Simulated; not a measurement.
# YbAs: one input, then a changed one

Structure from Materials Project entry mp-600 (possibly hypothetical), not relaxed further. The listed cell was then made from it by scaling, straining or moving an atom.

First run: DFT, r2SCAN, PAW with the program's default frozen-core files, scalar-relativistic.

Command: `dft run input.yaml --threads 1 --pin off --max-ram 3072MiB --backend cpu --events-out ev --progress --plain --runs-dir out` The run took 14 s on 1 thread of AMD EPYC 9R45 96-Core Processor (Zen 5), on a shared host, peak memory 0.72 GiB.

```yaml
crystal:
  lattice:
    - [0.0, 2.9413103697, 3.07465712]
    - [2.9413103697, 0.0, 3.07465712]
    - [2.9413103697, 2.9413103697, 0.0]
  atoms:
    - { symbol: Yb, position: [0.5, 0.5, 0.5] }
    - { symbol: As, position: [0.0, 0.0, 0.0] }
kpoints:
  mp_grid: { grid: [11, 11, 11] }
scf:
  occupations: { method: fermi_dirac, width: 0.05 }
hamiltonian:
  xc: r2scan
  pseudopotentials: { kind: paw }
output:
  forces: true
  stress: true
  eigenvalues: true
  efg: { contact_densities: true }
  write_density: true
  write_potential: true
  elf: true
  volumetric_format: npy
```

Result: converged; pressure -5.01 GPa; 12 SCF iterations.

Semilocal functionals without a Hubbard term describe localised f shells poorly; where the shell is localised, the real material differs.

No spin–orbit coupling, which matters for the heavy atoms here.

The input is then changed:

```diff
@@ -10,7 +10,8 @@
   mp_grid: { grid: [11, 11, 11] }
 scf:
-  occupations: { method: fermi_dirac, width: 0.05 }
+  occupations: { method: methfessel_paxton, width: 0.2 }
+  n_extra_bands: 4
 hamiltonian:
-  xc: r2scan
+  xc: lda
   pseudopotentials: { kind: paw }
 output:
```

(1) What does the second run give?

Results:

(1) It converged; pressure -8.75 GPa; 13 SCF iterations.
